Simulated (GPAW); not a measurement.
SiOs:

```
Os Si
1.0
     2.93779    0.00000    0.00000
     0.00000    2.93779    0.00000
     0.00000    0.00000    2.93779
Os Si
1 1
Direct
  0.00000 0.00000 0.00000
  0.50000 0.50000 0.50000
```

The cell comes from a database or a generator and needn't be the stable form of this composition.

Base run:

| Property | Result |
| --- | --- |
| Program | GPAW 26.7.0 |
| Functional | LDA |
| Potentials or basis | the program's PAW data sets (release 1.2.1) made for this functional |
| Cutoff | 600 eV |
| Basis | pw |
| k mesh | 9 × 9 × 9 |
| Occupations | fermi-dirac, width 0.05 eV |
| Spin | no spin polarisation |

Its results: band gap on the k mesh none (metal or under the smearing width); pressure -6.1 GPa.

The run is repeated on the same cell with these changes: functional from LDA to RPBE; occupations from fermi-dirac, width 0.05 eV to gaussian, width 0.02 eV. What comes out?

Band gap on the k mesh none (metal or under the smearing width); pressure 10.2 GPa.

Wall-clock times with 2 atoms in the input: LDA single point, 12 s; RPBE single point, 12 s. They ran on one thread of Arm Neoverse V1. The times give a sense of scale, and aren't a controlled comparison. The hosts were shared with other jobs.
